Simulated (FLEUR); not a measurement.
Runs of FLEUR MaX-R8.1 (later development tree) on SnSe. Symmetry: Fm-3m, No. 225, cubic system. Conventional cell: a = 6.020 Å, b = 6.020 Å, c = 6.020 Å, α = 90.00°, β = 90.00°, γ = 90.00°. Sn (site symmetry m-3m) has 6 Se at 3.01 Å as nearest neighbours. Se (site symmetry m-3m) has 6 Sn at 3.01 Å as nearest neighbours. Measurements of this composition are mostly on another form, of space group No. 62.

| task | level | cell | muffin-tin radii | max iterations | mixing factor | mixer | mixer history | gap on the mesh (eV) | V0 of scaled cells (Å³/atom) | B0 (GPa) |
| --- | --- | --- | --- | --- | --- | --- | --- | --- | --- | --- |
| band structure | r2SCAN | as given | Sn 2.66, Se 2.56 bohr | 80 | 0.05 | Anderson | 30 | 0.45 | - | - |
| equation of state | r2SCAN | as given | Sn 2.63, Se 2.48 bohr | - | - | - | - | - | 27.24 | 53 |
| single point | PBEsol | as given | Sn 2.63, Se 2.48 bohr | 60 | 0.05 | Anderson | 15 | 0.65 | - | - |
| single point | PBEsol | atoms moved at random, drawn with an rms of 0.05 Å | Sn 2.63, Se 2.48 bohr | 60 | 0.05 | Anderson | 15 | 0.64 | - | - |
| equation of state | PBEsol | as given | Sn 2.63, Se 2.48 bohr | - | - | - | - | - | (a) | (b) |

Alike in all rows: potentials or basis all-electron, FLAPW; no spin polarisation; k mesh 8 × 8 × 8; smearing fermi-dirac 0.05 eV; kmax 4.1 1/bohr.

**Question.** Fill in the values left out.

**Answer.** (a) 26.28; (b) 56.

Caveats: spin-orbit coupling is left out, which moves the levels of the heavy elements (some runs); the meta-GGA is that of a development version, with a GGA for the radial functions and cores and without core tails (some runs); the mesh misses the band edges, which the band path finds closer together (some runs).

A k mesh can miss the band edges, and the runs leave out spin-orbit coupling on Se, Sn.

Wall time of the runs with 2 atoms in the input, where recorded: r2SCAN band structure, 1.9 min on one thread of Arm Neoverse N1; PBEsol single point (2 runs), 69 s to 11 min each on one thread of Intel Xeon Platinum 8375C (Ice Lake). Launch command of the longest: `inpgen -f crystal.txt -profile fastHighL; fleur_MPI`. Each time covers all that its run computed. The hosts were shared with other jobs, which can slow a run.
